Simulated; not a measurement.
Input and command of a plane-wave DFT calculation:

```yaml
crystal:
  lattice:
    - [1.4406845822, 0.8317796313, 5.146655142]
    - [-1.4406845822, 0.8317796313, 5.146655142]
    - [0.0, -1.6635592627, 5.146655142]
  atoms:
    - { symbol: Na, position: [0.0, 0.0, 0.0] }
    - { symbol: Co, position: [0.5, 0.5, 0.5], spin: 4.5 }
    - { symbol: O, position: [0.23059294, 0.23059294, 0.23059294] }
    - { symbol: O, position: [0.76940706, 0.76940706, 0.76940706] }
basis:
  ecutwfc: 420
kpoints:
  mp_grid: { grid: [12, 12, 12] }
hamiltonian:
  xc: pbe
scf:
  occupations: { method: gaussian, width: 0.02 }
output:
  forces: true
  stress: true
  eigenvalues: true
  populations: true
magnetization:
  spin_polarized: true
```

```bash
dft run input.yaml --threads 1 --pin off --max-ram 2560MiB --backend cpu --events-out ev --progress --plain --runs-dir out
```

Processor: Arm Neoverse V2, 1 thread, on a host shared with other jobs.

**Question.** How long does it run, and how much memory does it take?

**Answer.** About 27 s on 1 thread of Arm Neoverse V2 (shared host), peak memory 0.51 GiB. It solves 26 bands at 189 k points (the mesh reduced by the symmetry that the task leaves, which can be less than the crystal's) with about 701 plane waves, in 12 SCF iterations.
